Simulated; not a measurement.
One structure, 3 elements: FeSi, SiRu, SiOs

Plane-wave DFT with scalar-relativistic PAW potentials, cutoff 420 eV, Γ-centred meshes chosen by cell and gap, Gaussian smearing with energies taken to zero width. Every cell was relaxed (cell and atoms) in a run of its own, within the symmetry of its start. Functional: PBEsol.

All members share space group Pm-3m and the same sites; only the element on one set of sites changes (Fe, Ru, Os). Members needn't be the stable form of their composition. Energies over the elements, where given, are against the elements' standard states in the same functional (H₂, N₂, O₂ and halogens uncorrected, Hg as a solid). The first member:

Space group Pm-3m (No. 221). a = 2.732 Å, b = 2.732 Å, c = 2.732 Å, α = 90.00°, β = 90.00°, γ = 90.00°
```json
{"atom": "Si", "site": "1a", "symmetry": "m-3m", "x": "0.0000", "y": "0.0000", "z": "0.0000"}
{"atom": "Fe", "site": "1b", "symmetry": "m-3m", "x": "0.5000", "y": "0.5000", "z": "0.5000"}
```

```tsv
compound	V (Å³/atom)	a (Å)	energy over elements (eV/atom)
FeSi	10.19	2.732	-0.636
SiOs	12.63	2.934	-0.409
```

Problem. Predict the member with Ru.

Solution. V (Å³/atom) 12.31, a (Å) 2.910, energy over elements (eV/atom) -0.715. Interpolating linearly in period between Fe and Os would give 11.41 Å³/atom (7.3 % too small), with -0.522 eV/atom over the elements. Over the whole series the volume grows at each step down the group; all are metallic on the mesh; binding against the elements is strongest for Ru. Os is hardly larger than Ru here (12.63 against 12.31 Å³/atom), as one expects from the lanthanide contraction and relativistic shrinking of 6s.

Spin-orbit coupling is left out, which matters for the bands of heavy elements. Spin polarisation was left out, and a magnetic state may lie lower.

Time and hardware: 7 timed runs behind this took 0.85 to 11 s of wall time each (median 3.7 s), on 1 to 4 threads of Arm Neoverse V1 or Arm Neoverse V2 (where recorded). Launch command of the longest: `dft run input.yaml --threads 1 --pin off --max-ram 3072MiB --backend cpu --events-out ev --progress --plain --runs-dir out`. Some hosts were shared, and the program was a development build.
